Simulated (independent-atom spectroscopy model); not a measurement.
PrO: microprobe k-ratios

Material: PrO, density 7.956 g/cm³ (from a DFT-relaxed cell). Simulated microprobe data: single-scattering Monte Carlo (8000 tracks, Dirac elastic cross sections, Joy-Luo stopping), k-ratios against notional pure-element standards, absorption on the way out, no fluorescence or Coster-Kronig feeding. H to Be give no line. Absorption of lines under 1 keV comes from tables that are poor there, so their k-ratios are uncertain by tens of per cent; lines near an edge of the matrix are ill-defined too.

Beam 15 keV at normal incidence, take-off angle 40°.

```
 line  mass share (%)  k-ratio  k / mass fraction  escaping fraction  mean depth (nm)
Pr Lα            89.8    0.853               0.95               0.94              180
 O Kα            10.2   0.0799               0.78               0.38              240
```

Run: 0.76 s of CPU time on 1 thread of Intel(R) Xeon(R) Processor @ 2.60GHz (shared host), peak memory 0.87 GiB. The time includes the standards where they had not yet been cached.
